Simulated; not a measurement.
Geometry optimisation: input, command and trajectory.

```yaml
crystal:
  lattice:
    - [2.4334617702, -1.4056399583, 0.0005194582]
    - [2.4334617702, 1.4056399583, 0.0005194582]
    - [-1.6035611695, 0.0, 4.4950038676]
  atoms:
    - { symbol: Ni, position: [0.0, 0.0, 0.0], spin: 0.12 }
    - { symbol: O, position: [0.7364721263, 0.7364721263, 0.2120705967], spin: -0.05 }
    - { symbol: O, position: [0.2635278737, 0.2635278737, 0.7879294033], spin: -0.05 }
basis:
  ecutwfc: 420
kpoints:
  mp_grid: { grid: [12, 12, 6] }
hamiltonian:
  xc: pbe
  dispersion: d3bj
  hubbard: { sites: [{ species: Ni, l: d, u_eff: 6.2 }] }
scf:
  occupations: { method: gaussian, width: 0.02 }
output:
  forces: true
  stress: true
  eigenvalues: true
  populations: true
  write_density: true
  write_potential: true
  elf: true
  volumetric_format: npy
magnetization:
  spin_polarized: true
relax:
  adjacent_minimum: "off"
  f_tol: 0.005
  max_steps: 80
  cell: { stress_tol: 0.05 }
```

```bash
dft run input.yaml --threads 1 --pin off --max-ram 2560MiB --backend cpu --events-out ev --progress --plain --runs-dir out
```

Computed with DFT PBE+U+D3(BJ), scalar-relativistic, plane waves, PAW.

Of 5 frames 4 are shown, positions in Å and forces in eV/Å; the SCF threshold varies from step to step. Steps run on the plane waves of an earlier cell, with a Pulay correction in the pressure. The basis is chosen afresh for the last frame, the zero of the energies, and at times for earlier ones too; energy and pressure step there, also at an unchanged geometry.

```xyz
3
Lattice="2.4335 -1.4056 0.0005 2.4335 1.4056 0.0005 -1.6036 0.0000 4.4950" Properties=species:S:1:pos:R:3:forces:R:3 pbc="T T T" step=1 free_energy_over_end_meV_per_atom=0.02 pressure_GPa=-0.20
Ni    0.0000    0.0000    0.0000    0.0000    0.0000    0.0000
O     3.2443    0.0000    0.9540   -0.0005    0.0000    0.0029
O     0.0191    0.0000    3.5420    0.0005    0.0000   -0.0029
3
Lattice="2.4324 -1.4047 -0.0001 2.4324 1.4047 -0.0001 -1.6039 0.0000 4.5013" Properties=species:S:1:pos:R:3:forces:R:3 pbc="T T T" step=2 free_energy_over_end_meV_per_atom=0.01 pressure_GPa=-0.15
Ni    0.0000    0.0000    0.0000    0.0000    0.0000    0.0000
O     3.2432    0.0000    0.9542   -0.0006    0.0000   -0.0035
O     0.0176    0.0000    3.5470    0.0006    0.0000    0.0035
3
Lattice="2.4309 -1.4036 -0.0013 2.4309 1.4036 -0.0013 -1.6053 0.0000 4.5065" Properties=species:S:1:pos:R:3:forces:R:3 pbc="T T T" step=3 free_energy_over_end_meV_per_atom=-0.02 pressure_GPa=0.08
Ni    0.0000    0.0000    0.0000    0.0000    0.0000    0.0000
O     3.2417    0.0000    0.9530    0.0004    0.0000    0.0048
O     0.0149    0.0000    3.5508   -0.0004    0.0000   -0.0048
3
Lattice="2.4313 -1.4038 -0.0014 2.4313 1.4038 -0.0014 -1.6057 0.0000 4.5065" Properties=species:S:1:pos:R:3:forces:R:3 pbc="T T T" step=5 free_energy_over_end_meV_per_atom=0.00 pressure_GPa=0.00
Ni    0.0000    0.0000    0.0000    0.0000    0.0000    0.0000
O     3.2423    0.0000    0.9530    0.0003    0.0000    0.0000
O     0.0147    0.0000    3.5508   -0.0003    0.0000    0.0000
```

The run took 2.1 min on 1 thread of Intel(R) Xeon(R) 6975P-C (Granite Rapids), on a shared host, peak memory 0.64 GiB.